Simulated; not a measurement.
# ZrO: what symmetry allows forces and stress to be

```yaml
crystal:
  lattice:
    - [0.00000, 2.31000, 2.31000]
    - [2.31000, 0.00000, 2.31000]
    - [2.31000, 2.31000, 0.00000]
  atoms:
    - { symbol: Zr, position: [0.01948, 0.01948, 0.98052] }
    - { symbol: O, position: [0.50000, 0.50000, 0.50000] }
```

Method: DFT PBE, scalar-relativistic, plane waves, PAW.

Settings: cutoff 420 eV, Γ-centred mesh 14×14×14 on the computed 2-atom cell, Gaussian smearing of 0.10 eV; no spin polarisation.

This distorted cell has space group I4mm, with 8 operations.

Question: Without a calculation: in which directions can each atom feel a force?

Answer: A force must be left unchanged by every operation that keeps its atom in place, so it lies in the space that those operations leave fixed. Atoms that the group maps onto each other feel forces of one size.
```csv
atom,site symmetry,operations at the site,equivalent to atom,allowed force (Cartesian)
Zr1,4mm,8,1,"along (0.00, 0.00, 1.00)"
O2,4mm,8,2,"along (0.00, 0.00, 1.00)"
```

That leaves 2 independent force components of 6, tied by 1 condition that the forces sum to zero, so 1 remains. A relaxation in this cell that keeps the symmetry moves the atoms in these directions alone.

Question: And the stress tensor?

Answer: It must be invariant under the point group, which leaves 2 independent components: yz, xz, xy vanish; xx = yy.

Question: Do the computed values obey this?

Answer: Yes. Forces (eV/Å):
```
Zr1  0.000  0.000 -0.600
O2   0.000  0.000  0.600
```

Stress (GPa, compression positive, xx yy zz yz xz xy): -2.69 -2.69 -0.66 0.00 0.00 0.00. The program imposes the same operations on density, forces and stress, so this confirms the analysis and is no independent test of the calculation.

Run time: the PBE single point behind this (2 atoms in its input) needed 20 s of wall time on one thread (processor not recorded). The command was `dft run input.yaml --threads 1 --pin off --max-ram 1331MiB --backend cpu --events-out ev --progress --plain --runs-dir out`. The program was a development build.
